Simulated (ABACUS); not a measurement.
KCoF3 under changes of volume

One of the cells (13.494 Å³/atom); the others are scaled copies at fixed shape and fractional positions:

```xyz
5
Lattice="4.0710 0.0000 0.0000 0.0000 4.0710 0.0000 0.0000 0.0000 4.0710" Properties=species:S:1:pos:R:3 pbc="T T T"
Co    2.0355    2.0355    2.0355
K     0.0000    0.0000    0.0000
F     2.0355    2.0355    0.0000
F     2.0355    0.0000    2.0355
F     0.0000    2.0355    2.0355
```

* Program: ABACUS 3.10.1
* Functional: PBE
* Potentials or basis: PseudoDojo NC SR 0.4.1 PBE standard
* Cutoff: 1320 eV
* Density cutoff: 5279 eV
* Basis: plane waves
* k mesh: 7 × 7 × 7
* Occupations: fermi-dirac, width 0.05 eV
* Spin: collinear spin, ferromagnetic start
* Starting moments: [2.0, 0.0, 0.0, 0.0, 0.0] μB

```tsv
volume (Å³/atom)	energy over the lowest point (meV/atom)	pressure (GPa)
12.684	24.89	7.7
12.954	13.90	5.5
13.224	6.32	3.6
13.494	1.79	1.9
13.764	0.00	0.4
14.034	0.65	-1.0
14.303	?	?
```

**Question.** What does the run at 14.303 Å³/atom give?

**Answer.** Energy over the lowest point 3.49 meV/atom; pressure -2.2 GPa.

Worked out: A Birch-Murnaghan fit of order 3 (a polynomial in V^(-2/3)) to the other rows has its minimum at 13.82 Å³/atom with B0 = V·E''(V) = 73 GPa and B' = 4.6. It gives 3.48 meV/atom at 14.303 Å³/atom, against the run's 3.49, and -dE/dV = -2.3 GPa, against -2.2.

Energies are extrapolated to zero smearing.

Caveats: a cell with one magnetic atom can't hold antiferromagnetic order, which such compounds often take.

Cost: 7 timed runs behind this (PBE equation of state; inputs of 5 atoms) took 35 to 41 s of wall time each (median 39 s), on 4 MPI ranks of Intel Xeon Platinum 8488C (Sapphire Rapids). Launch command: `OMP_NUM_THREADS=1 mpirun -np 4 abacus > log`. The hosts were shared with other jobs.
